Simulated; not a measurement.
# LDA, PBE, PBEsol and r²SCAN on LaS

```
CELL_PARAMETERS angstrom
0.00000 2.92100 2.92100
2.92100 0.00000 2.92100
2.92100 2.92100 0.00000
ATOMIC_POSITIONS crystal
La 0.00000 0.00000 0.00000
S 0.50000 0.50000 0.50000
```

Atoms are numbered in the order listed.

The cell is COD entry 9008660, as deposited and not checked against the literature; nothing was relaxed. It is an old determination, and later ones may differ.

No spin–orbit coupling, which matters for the heavy atoms here.

One fixed cell is solved with several functionals by full-potential LAPW, scalar-relativistically. A positive pressure means that the functional wants a larger cell.

The runs use a Γ-centred 9×9×9 k mesh, Fermi–Dirac smearing of 0.03 eV, basis error target 0.5 meV/atom, no spin polarisation.

(1) Order the settings by the pressure that they give at this fixed cell, lowest first.
A. PBE
B. PBEsol
C. LDA
D. r²SCAN

## Answers

(1) C (-3.34 GPa), B (-1.62 GPa), A (1.74 GPa), D (2.12 GPa).

Time and hardware: 4 timed runs behind this (inputs of 2 atoms) took 13 to 15 s of wall time each, on one thread of Arm Neoverse V1 (where recorded). Some hosts were shared, so the times are rough. The program was a development build.
